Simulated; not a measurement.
Strain and the gap of BaScO₂F (P4/mmm)

A 5-atom cell of BaScO₂F (P4/mmm) from a materials database, relaxed with r2SCAN in a plane-wave code. The symmetry is P4/mmm (No. 123, tetragonal); a = 4.164 Å, c = 4.161 Å in the conventional setting, 14.43 Å³ an atom. Ba is surrounded by 8 O at 2.94 Å and 4 F at 2.94 Å; Sc is surrounded by 2 F at 2.08 Å and 4 O at 2.08 Å; O is surrounded by 2 Sc at 2.08 Å and 4 Ba at 2.94 Å; F is surrounded by 2 Sc at 2.08 Å and 4 Ba at 2.94 Å.

The axes x, y and z are those of this cell:
```yaml
crystal:
  lattice:
    - [4.16356, 0.00000, 0.00000]
    - [0.00000, 4.16356, 0.00000]
    - [0.00000, 0.00000, 4.16123]
  atoms:
    - { symbol: Ba, position: [0.50000, 0.50000, 0.50000] }
    - { symbol: Sc, position: [0.00000, 0.00000, 0.00000] }
    - { symbol: O, position: [0.50000, 0.00000, 0.00000] }
    - { symbol: O, position: [0.00000, 0.50000, 0.00000] }
    - { symbol: F, position: [0.00000, 0.00000, 0.50000] }
```

Unstrained: With PBE the valence top lies at A and the conduction bottom at Γ, 3.143 eV higher; the smallest vertical gap, at Γ, is 3.494 eV. The r2SCAN gap is indirect, 3.621 eV (A to Γ), below the direct gap of 3.993 eV at Γ. The HSE06 gap is indirect, 4.835 eV (A to Γ), below the direct gap of 5.249 eV at Γ. Meshes: PBE 6×6×6, r2SCAN 6×6×6, HSE06 4×4×4. Strains are changes of length per length, and xy shears are angles. After each strain the atoms were relaxed again with r2SCAN in this cell and within any symmetry left, so distortions that break it or need a larger cell weren't tested; points keep the names that they have in the unstrained zone. The values are computed, spin-unpolarised, and not measurements.

Changes of the least gap in eV (an overlap counts as a negative gap):

| strain | volume change (%) | space group | PBE | r2SCAN | HSE06 | energy rise, r2SCAN (meV/atom) |
| --- | --- | --- | --- | --- | --- | --- |
| xy shear, engineering strain (angle) -0.59 % | 0.0 | Cmmm | -0.018 | -0.018 | -0.020 | 0.1 |
| isotropic +4.23 % on every length | +13.2 | P4/mmm | -0.309 | -0.343 | -0.349 | 81.0 |
| isotropic +5.19 % on every length | +16.4 | P4/mmm | -0.382 | -0.424 | -0.432 | 118.1 |

Xy shear, engineering strain (angle) -0.59 %. HSE06: the gap goes from 4.835 to 4.815 eV (-0.020 eV). Stress change with r2SCAN, compression positive: xx 0.00, yy 0.00, zz 0.00, xy +0.56 GPa.

Isotropic +4.23 % on every length. HSE06: the gap goes from 4.835 to 4.486 eV (-0.349 eV). Stress change with r2SCAN, compression positive: xx -12.60, yy -12.60, zz -11.23 GPa. For HSE06, dE_g/d ln V = -2.8 eV over this step.

Isotropic +5.19 % on every length. HSE06: the gap goes from 4.835 to 4.403 eV (-0.432 eV). Stress change with r2SCAN, compression positive: xx -14.49, yy -14.49, zz -12.88 GPa. For HSE06, dE_g/d ln V = -2.9 eV over this step.

Spin-orbit coupling is left out.

The meshes of the hybrids are coarse, so their gaps aren't converged to the digits shown.

Wall times with 5 atoms in the input: PBE single point (4 runs), 2.7 to 3.1 s each; r2SCAN single point (4 runs), 4.8 to 6.4 s each; HSE06 single point (4 runs), 44 to 51 s each. They ran on 4 threads of Arm Neoverse V1. Launch command: `dft run input.yaml --threads 4 --pin off --max-ram 4608MiB --backend cpu --events-out ev --progress --plain --runs-dir out`. Each time covers all that its run computed. The hosts were shared, so the times are rough. The program was a development build.
